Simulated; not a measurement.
One run on BeCo (Pm-3m): parallel moments

Theory: DFT, PBE, all-electron LAPW, scalar-relativistic.

Command: `dft run input.yaml --threads 2 --pin off --max-ram 6144MiB --backend cpu --events-out ev --progress --plain --runs-dir out`

```yaml
crystal:
  lattice:
    - [2.606, 2.606, 0.0]
    - [2.606, 0.0, 2.606]
    - [2.606, 0.0, -2.606]
  atoms:
    - { symbol: Be, position: [0.0, 0.0, 0.0] }
    - { symbol: Be, position: [0.0, 0.5, 0.5] }
    - { symbol: Co, position: [0.5, 0.25, 0.75], spin: 0.4 }
    - { symbol: Co, position: [0.5, 0.75, 0.25], spin: 0.4 }
magnetization:
  spin_polarized: true
kpoints:
  mp_grid: { grid: [11, 11, 11] }
scf:
  occupations: { method: fermi_dirac, width: 0.05 }
  lower_state_search: "off"
hamiltonian:
  xc: pbe
  pseudopotentials: { kind: all_electron, lapw: { basis_error: 0.0005 } }
output:
  forces: true
  stress: true
  eigenvalues: true
  populations: true
```

Output:

```
Be: projections on atomic orbitals take those of the free atom 1s2 2s2, of charge +0.00 (hamiltonian.pseudopotentials.projection_atoms)
Co: projections on atomic orbitals take those of the free atom 1s2 2s2 2p6 3s2 3p6 3d7 4s2, of charge +0.00 (hamiltonian.pseudopotentials.projection_atoms)
LAPW: plane waves up to 8.849 Å⁻¹, error target 5.0e-4 eV per atom; small_component_spin mean_spin; Be in spheres of 0.954 Å, 4 of its electrons in bands, Dirac shells []; Co in spheres of 1.303 Å, 17 of its electrons in bands, Dirac shells [] (how accurate: hamiltonian.pseudopotentials.lapw.basis_error, Limitations)
Engine: dft
Pseudopotentials: kind: all_electron
Pseudopotential: Be, LAPW, valence charge 4, lapw/all_electron/scalar/gaussian/Be, Koelling and Harmon's equation, gaussian nucleus
Pseudopotential: Co, LAPW, valence charge 17, lapw/all_electron/scalar/gaussian/Co, Koelling and Harmon's equation, gaussian nucleus
Functional definition: PBE
  parameter kappa = 0.804
  parameter beta = 0.06672455060314922
  exchange = pbe_x(kappa = kappa, mu = beta*pi^2/3)
  correlation = pbe_c(beta = beta)
Crystal: 4 atoms, lattice volume = 35.396 Å³
Basis set: ecut = 298.37173172676853 eV, 411 PW (Γ), exchange–correlation at level 2
Bands: 26, of which v1, the nominal top of the filled ones, is band 21 counted from 1 (20 counted from 0)
Symmetry: 96 space group operations
Space group: Pm-3m (ITA 221), of the structure as read, at distance tolerance 3.3e-5 Å
Magnetic group: BNS 221.92 (UNI 1594), of the structure as read, at distance tolerance 3.3e-5 Å
k-points: 56 of 1331
Non-local potential: Be, projectors of the file, none
Non-local potential: Co, projectors of the file, none
Initial density: superposition of atomic densities (chi_scale 0.1, normalization cell)
Starting moments: Σ|m| = 0.8 μB on 2 of 4 sites
Initial wavefunctions: plane waves of lowest kinetic energy (no species holds an atomic orbital)
Functional: x = pbe(κ = 0.804, μ = 0.2195149727645171), c = pbe(β = 0.06672455060314922)
iter 1 solved again at ethr=2.85e-5 eV; its pass at ethr=1.00e-1 eV (dr2=1.20e-2 eV) is discarded
SCF iter   1: F=—  HF=-76640.266497 eV  |F-HF|=—  |Δ(HF+E_count)|=         —  Δρ=4.13e-3 (↑3.54e-3 ↓4.13e-3)  dr2=1.24e-2  dr2_m=8.01e-4  M=0.698 μB ∫|m|=0.784 μB  β_m=0.30  ethr=2.85e-5  ⟨swp⟩=3.3  Hψ=24368  notcnv=0
preconditioner: auto → Kerker (q_TF=auto, 2.807 Å⁻¹)  [metal: Δε(μ)=0.013 eV  Ē_g=6.560 eV  σ=0.050 eV  W_gap=0.06  n_scr=14 (ndim 8)  ℏωp=29.3 eV  f_vac=0.000  D(μ)=3.90/eV (n_scr^D=58)]
spin=Collinear: Kerker preconditioning applied to the charge; magnetization (m = ρ↑ − ρ↓) channel mixes plain (no charge-response kernel on spin).
SCF iter   2: F=—  HF=-76640.249786 eV  |F-HF|=—  |Δ(HF+E_count)|=   1.67e-2  Δρ=5.90e-3 (↑5.90e-3 ↓5.59e-3)  dr2=5.45e-2  dr2_m=3.89e-4  M=0.693 μB ∫|m|=0.769 μB  β_m=0.30  ethr=2.85e-5  ⟨swp⟩=3.0  Hψ=9871  notcnv=0
SCF iter   3: F=—  HF=-76640.191402 eV  |F-HF|=—  |Δ(HF+E_count)|=   5.84e-2  Δρ=1.78e-3 (↑1.78e-3 ↓1.36e-3)  dr2=1.99e-3  dr2_m=2.16e-4  M=0.698 μB ∫|m|=0.792 μB  β_m=0.30  ethr=2.85e-5  ⟨swp⟩=3.0  Hψ=8974  notcnv=0
SCF iter   4: F=—  HF=-76640.186044 eV  |F-HF|=—  |Δ(HF+E_count)|=         —  Δρ=9.78e-4 (↑9.78e-4 ↓5.91e-4)  dr2=5.24e-4  dr2_m=1.18e-4  M=0.705 μB ∫|m|=0.804 μB  β_m=1.00  ethr=4.73e-6  ⟨swp⟩=2.0  Hψ=8220  notcnv=0
the basis was enlarged: its passes take 917.1 KiB over the memory plan, 2 of 2 planned eigensolver slots
SCF iter   5: F=—  HF=-76640.187643 eV  |F-HF|=—  |Δ(HF+E_count)|=   1.60e-3  Δρ=5.80e-4 (↑5.80e-4 ↓3.44e-4)  dr2=2.42e-4  dr2_m=2.69e-5  M=0.710 μB ∫|m|=0.827 μB  β_m=1.00  ethr=1.25e-6  ⟨swp⟩=2.1  Hψ=8226  notcnv=0
SCF iter   6: F=—  HF=-76640.187898 eV  |F-HF|=—  |Δ(HF+E_count)|=   2.55e-4  Δρ=3.98e-4 (↑3.98e-4 ↓1.73e-4)  dr2=1.40e-4  dr2_m=8.71e-6  M=0.715 μB ∫|m|=0.839 μB  β_m=1.00  ethr=5.75e-7  ⟨swp⟩=2.0  Hψ=8221  notcnv=0
iter 7 solved again at ethr=3.93e-9 eV; its pass at ethr=3.34e-7 eV (dr2=1.65e-6 eV) is discarded
SCF iter   7: F=—  HF=-76640.187892 eV  |F-HF|=—  |Δ(HF+E_count)|=   6.12e-6  Δρ=1.40e-4 (↑1.01e-4 ↓1.40e-4)  dr2=1.65e-6  dr2_m=3.64e-6  M=0.719 μB ∫|m|=0.846 μB  β_m=1.00  ethr=3.93e-9  ⟨swp⟩=2.0  Hψ=14205  notcnv=0
SCF iter   8: F=—  HF=-76640.187894 eV  |F-HF|=—  |Δ(HF+E_count)|=   2.51e-6  Δρ=6.87e-5 (↑5.88e-5 ↓6.87e-5)  dr2=5.23e-7  dr2_m=1.04e-6  M=0.721 μB ∫|m|=0.850 μB  β_m=0.30  ethr=3.93e-9  ⟨swp⟩=3.0  Hψ=8922  notcnv=0
Mixer restart at iter 8: flushing history
spin-set hold released at iteration 8 (site moments contracting): the magnetisation degrees of freedom join the quasi-Newton model from the next iteration; the mixer history was flushed
SCF iter   9: F=—  HF=-76640.187895 eV  |F-HF|=—  |Δ(HF+E_count)|=   1.14e-6  Δρ=6.03e-5 (↑6.03e-5 ↓4.87e-5)  dr2=4.99e-7  dr2_m=7.85e-7  M=0.721 μB ∫|m|=0.850 μB  β_m=0.65  ethr=1.24e-9  ⟨swp⟩=2.1  Hψ=8227  notcnv=0
SCF iter  10: F=—  HF=-76640.187910 eV  |F-HF|=—  |Δ(HF+E_count)|=   1.41e-5  Δρ=9.46e-5 (↑3.80e-5 ↓9.46e-5)  dr2=5.97e-6  dr2_m=3.99e-7  M=0.722 μB ∫|m|=0.852 μB  β_m=0.13  ethr=1.19e-9  ⟨swp⟩=3.0  Hψ=9421  notcnv=0  recentre
SCF iter  11: F=—  HF=-76640.187897 eV  |F-HF|=—  |Δ(HF+E_count)|=   1.28e-5  Δρ=4.36e-5 (↑4.36e-5 ↓3.90e-5)  dr2=1.91e-7  dr2_m=4.76e-7  M=0.722 μB ∫|m|=0.851 μB  β_m=0.38  ethr=1.19e-9  ⟨swp⟩=3.0  Hψ=9450  notcnv=0
SCF iter  12: F=—  HF=-76640.187899 eV  |F-HF|=—  |Δ(HF+E_count)|=   1.88e-6  Δρ=8.36e-6 (↑8.36e-6 ↓7.79e-6)  dr2=3.58e-9  dr2_m=1.85e-8  M=0.723 μB ∫|m|=0.855 μB  β_m=0.73  ethr=4.55e-10  ⟨swp⟩=3.0  Hψ=9225  notcnv=0
SCF iter  13: F=-76640.187899 eV  HF=-76640.187899 eV  |F-HF|=1.03e-9  |Δ(HF+E_count)|=   9.52e-8  Δρ=2.66e-6 (↑2.49e-6 ↓2.66e-6)  dr2=4.44e-9  dr2_m=3.10e-11  M=0.724 μB ∫|m|=0.855 μB  ethr=8.53e-12  ⟨swp⟩=3.0  Hψ=9467  notcnv=0
SCF 1 converged in 13 iterations: F = -76640.187899 eV  dr2 = 4.44e-9
SCF converged after 13 iterations
Magnetization: 0.7238 μB (21.3619 up, 20.6381 down)
Absolute magnetization: 0.8554 μB (∫|ρ↑−ρ↓|)
Spin contamination: 0.0051 ħ² per cell (⟨S²⟩ above its minimum at these occupations)
Per-site moments (μB) at R_I (Å): [(-0.016611156794780424, 0.9538621880486007), (-0.016611156794780424, 0.9538621880486007), (0.39311999199633085, 1.3029999805837793), (0.39311999199633085, 1.3029999805837793)]
Free energy (F): -76640.187899 eV
Harris-Foulkes:  -76640.187899 eV  (|F-HF|=1.03e-9)
Internal energy: -76640.156323 eV  (E = F + TS)
E sigma→0 (E₀):  -76640.172111 eV
Entropy (-TS):   -0.031576 eV (-7.894 meV/atom)
Fermi energy:    14.887719 eV
--- Per-component energies (eV) ---
  E_band       = -892.812091
  E_kinetic    = 77760.958515
  E_xc         = -3409.105606
  E_electrostatic = -150992.009232  (all electrons and nuclei)
  E_smearing   = -0.031576  (= −TS)
  E_closure    = 0.000000  (closes the sum)
  E_atoms      = -76614.939954  (free atoms, spherical and without spin; not in F)
  Σ components = -76640.187899   (vs F -76640.187899, Δ=0.00e0)
  Basis errors (estimates in eV, not in F): energy 8.5e-5 per atom: plane waves 6.9e-5 (5.0e-5 summed), levels above the bands 1.7e-65, relativity 2.5e-9, radial functions 1.5e-5, core shells 2.7e-10; eigenvalues (radial functions only) 1.7e-6; not estimated: angular momenta, meshes, grids; target (lapw.basis_error) 5.0e-4; muffin-tin radii Be 0.954 Å, Co 1.303 Å
--- Forces (eV/Å), atoms counted from 1 ---
  atom   1  Be    -0.00000000    -0.00000000    -0.00000000
  atom   2  Be    -0.00000000    -0.00000000     0.00000000
  atom   3  Co     0.00000000     0.00000000     0.00000000
  atom   4  Co     0.00000000     0.00000000     0.00000000
  max |Σ_I F_I| component: 6.25e-31 eV/Å
--- Stress (GPa, compression-positive) ---
       -3.030816       0.000000       0.000000
        0.000000      -3.030816      -0.000000
        0.000000      -0.000000      -3.030816
  P = ⅓ Tr σ = -3.0308 GPa (-30.308 kbar)
--- Band table (eV; the first three rows and the last of 112) ---
  k-point 0 ↑: bands = ["-83.8878", "-83.8839", "-79.7966", "-79.7667", "-43.1192", "-43.1192", "-43.1192", "-43.0323", "-43.0323", "-43.0323", "5.3402", "10.9307", "10.9307", "10.9307", "12.1272", "12.1272", "14.6240", "14.6240", "14.6240", "15.4053", "15.4053", "21.4959", "21.4959", "21.4959", "22.0217", "22.0217"]
  k-point 1 ↑: bands = ["-83.8877", "-83.8840", "-79.7960", "-79.7673", "-43.1177", "-43.1175", "-43.1175", "-43.0343", "-43.0341", "-43.0341", "5.4663", "10.9113", "11.0023", "11.0023", "12.1492", "12.1492", "14.5439", "14.5792", "14.5792", "15.2911", "15.2911", "19.6316", "20.8900", "20.8900", "22.2815", "22.2815"]
  k-point 2 ↑: bands = ["-83.8874", "-83.8842", "-79.7943", "-79.7691", "-43.1133", "-43.1126", "-43.1126", "-43.0400", "-43.0394", "-43.0394", "5.8414", "10.8299", "11.2100", "11.2100", "12.2156", "12.2156", "14.3367", "14.4436", "14.4436", "14.9823", "14.9823", "17.5919", "20.3545", "20.3545", "21.7476", "21.7476"]
  k-point 55 ↓: bands = ["-83.8990", "-83.8984", "-79.3271", "-79.3224", "-42.6933", "-42.6904", "-42.6546", "-42.6090", "-42.5737", "-42.5719", "9.4383", "10.7758", "10.9667", "11.1224", "13.0987", "13.4713", "13.4833", "13.8147", "14.0076", "14.4219", "14.5686", "14.9202", "16.1963", "16.4548", "22.8238", "23.5744"]
--- Löwdin populations: 4 sites ---
  site symbol       q [e]    m [muB]
     0     Be      3.0537    -0.0070
     1     Be      3.0537    -0.0070
     2     Co     27.2001     0.3930
     3     Co     27.2001     0.3930
  spilling = 0.024073 (of n_electrons = 62.000000)
```

populations.tsv:

```
# site	symbol	l	j	q_up	q_dn
# orbitals = lowdin
# n_electrons = 62.000000
# spilling = 0.024073
# projection_atom_Be: 1s2 2s2
# projection_atom_Co: 1s2 2s2 2p6 3s2 3p6 3d7 4s2
0	Be	0_1S	-	0.996292	0.996261
0	Be	0_2S	-	0.527048	0.534071
1	Be	0_1S	-	0.996292	0.996261
1	Be	0_2S	-	0.527048	0.534071
2	Co	0_1S	-	0.999994	0.999994
2	Co	0_2S	-	0.999681	0.999685
2	Co	0_3S	-	0.992154	0.992278
2	Co	0_4S	-	0.522172	0.523688
2	Co	1_2P	-	2.999998	2.999998
2	Co	1_3P	-	2.999080	2.999042
2	Co	2_3D	-	4.283438	3.888860
3	Co	0_1S	-	0.999994	0.999994
3	Co	0_2S	-	0.999681	0.999685
3	Co	0_3S	-	0.992154	0.992278
3	Co	0_4S	-	0.522172	0.523688
3	Co	1_2P	-	2.999998	2.999998
3	Co	1_3P	-	2.999080	2.999042
3	Co	2_3D	-	4.283438	3.888860
```

Site moments (μB): Be1 -0.02, Be2 -0.02, Co3 0.39, Co4 0.39. Cell moment 0.72 μB.

The magnetic group in the log treats spin as a scalar label, without spin–orbit coupling.

The runs typed with the search for lower states off end where their start leads. The magnetic state is the one that this cell and start allow. It needn't be the compound's measured order, which may need a larger cell or be absent.

It took 16 s on 2 threads of Intel(R) Xeon(R) 6975P-C (Granite Rapids), with other jobs on the host, peak memory 0.67 GiB.
